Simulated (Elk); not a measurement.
LiCl:

```
CELL_PARAMETERS angstrom
0.00000 2.56477 2.56477
2.56477 0.00000 2.56477
2.56477 2.56477 0.00000
ATOMIC_POSITIONS crystal
Cl 0.50000 0.50000 0.50000
Li 0.00000 0.00000 0.00000
```

Base run:

```yaml
Program: Elk 11.2.3 (patched build)
Functional: LDA
Potentials_or_basis: APW+lo
rgkmax: 8
k_mesh: 9 × 9 × 9
Occupations: fermi-dirac, width 0.05 eV
Spin: no spin polarisation
```

Its results: band gap on the k mesh 6.00 eV, direct.

Question: The run is repeated on the same cell with these changes: functional from LDA to TB-mBJ. What comes out?

Answer: Band gap on the k mesh 8.53 eV, direct.

Caveats: this is a model potential without an energy functional, so only levels have meaning (some runs).

Wall times with 2 atoms in the input: LDA band structure, 8.7 s; TB-mBJ band structure, 29 s. They ran on 2 threads of Arm Neoverse V2. This isn't a like-for-like benchmark. The hosts were shared with other jobs.
